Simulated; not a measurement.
## CdBr$_{2}$ (R-3m), a vibration from a frozen displacement

Level of theory: DFT PBEsol, scalar-relativistic, plane waves, PAW. The runs took a 420 eV cutoff, a Γ-centred 6×6×6 mesh and Gaussian smearing (0.05 eV). No spin polarisation. Energies are free energies at this smearing, counted from the undisturbed cell; pressure is positive in compression.

The starting cell (as given, not relaxed at this level; it stands at 0.6 GPa, and it needn't be the usual structure):

```yaml
crystal:
  lattice:
    - [1.97500, 1.14027, 6.22333]
    - [-1.97500, 1.14027, 6.22333]
    - [0.00000, -2.28053, 6.22333]
  atoms:
    - { symbol: Cd, position: [0.00000, 0.00000, 0.00000] }
    - { symbol: Br, position: [0.25000, 0.25000, 0.25000] }
    - { symbol: Br, position: [0.75000, 0.75000, 0.75000] }
```

The cell holds layers and no dispersion correction was added, so their binding is poorly described.

Every Br atom is moved by x along the Cartesian unit vector (0.000, -0.826, 0.564); the cell and all other atoms stay fixed. The cell's volume is 84.09 Å³; the moved atoms weigh 159.808 u together and the others 112.414 u. Some rows repeat others by symmetry and weren't run.

| x (Å) | ΔE (meV/cell) | total force on the moved atoms along the move (eV/Å) | pressure (GPa) |
| --- | --- | --- | --- |
| -0.1000 | 21.18 | 0.4318 | 0.7727 |
| -0.0875 | 16.14 | 0.3744 | 0.7376 |
| -0.0750 | 11.81 | 0.3184 | 0.7073 |
| -0.0625 | 8.18 | 0.2637 | 0.6818 |
| -0.0500 | 5.22 | 0.2098 | 0.6610 |
| -0.0375 | 2.93 | 0.1567 | 0.6449 |
| -0.0250 | 1.30 | 0.1041 | 0.6334 |
| -0.0125 | 0.32 | 0.0520 | 0.6265 |
| 0.0000 | 0.00 | 0.0000 | 0.6243 |
| 0.0125 | 0.32 | -0.0520 | 0.6265 |
| 0.0250 | 1.30 | -0.1041 | 0.6334 |
| 0.0375 | 2.93 | -0.1567 | 0.6449 |
| 0.0500 | 5.22 | -0.2098 | 0.6610 |
| 0.0625 | 8.18 | -0.2637 | 0.6818 |
| 0.0750 | 11.81 | -0.3184 | 0.7073 |
| 0.0875 | 16.14 | -0.3744 | 0.7376 |
| 0.1000 | 21.18 | -0.4318 | 0.7727 |

Problem. What frequency belongs to this motion?

Solution. The force constant is k = −dF/dx = 4.164 eV/Å², from the parabola through x = -0.0125, 0 and 0.0125. In every cell the moved atoms swing against the rest, so the mass is μ = m₁m₂/(m₁ + m₂) = 65.993 u, and ν̃ = 521.5 cm⁻¹ × √(|k|/μ) = 131 cm⁻¹. The pattern needn't be a normal mode: ν̃² is then a weighted mean of the squared nonzero frequencies at the zone centre of this cell, taken without macroscopic field, so it lies between the lowest and the highest of them.

Problem. How far does the harmonic law reach?

Solution. At x = -0.100 Å, kx²/2 = 20.82 meV against the computed 21.18 meV (+1.7 %): the well is still close to harmonic there.

Cost: 8 of the runs behind this (PBEsol single point; inputs of 3 atoms) took 3.4 to 17 s of wall time each (median 11 s), on one thread of Arm Neoverse V1. Launch command: `dft run input.yaml --threads 1 --pin off --max-ram 2560MiB --backend cpu --events-out ev --progress --plain --runs-dir out`. The hosts were shared, so the times are rough. The program was a development build.
